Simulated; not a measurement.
Runs of the program on NiTe2 (Melonite). It takes space group P-3m1 (No. 164, trigonal). Conventional cell: a = 3.861 Å, b = 3.861 Å, c = 5.297 Å, α = 90.00°, β = 90.00°, γ = 120.00°. Te (site symmetry 3m) has 3 Ni at 2.59 Å as nearest neighbours. Ni (site symmetry -3m) has 6 Te at 2.59 Å as nearest neighbours.

| fixed moment (μB) | pressure (GPa) | moment (μB) | largest force (eV/Å) |
| --- | --- | --- | --- |
| 2.0 | 4.3 | 2.00 | 0.50 |
| 0.2 | 0.9 | 0.20 | (a) |
| 0.5 | (b) | 0.50 | 0.02 |
| 1.2 | 2.1 | 1.20 | 0.16 |
| 1.5 | 2.7 | 1.50 | 0.26 |

Alike in all rows: task single point; level PBE; potentials or basis built-in PAW; spin collinear, ferromagnetic start; cell as given; k mesh 7 × 7 × 4; cutoff (eV) 420; smearing fermi-dirac 0.05 eV.

Question: Fill in the values left out.

Answer: (a) 0.04; (b) 1.1.

Caveats: the total moment is fixed, so each spin has its own Fermi level; the thresholds are loose for stress; a cell with one magnetic atom can't hold antiferromagnetic order, which such compounds often take (some runs).

Time and hardware: 5 timed runs behind this (PBE single point; inputs of 3 atoms) needed 5 to 5.7 s of wall time each (median 5.3 s), on 2 threads of Arm Neoverse V2. The hosts were shared, so the times are rough. The program was a development build.
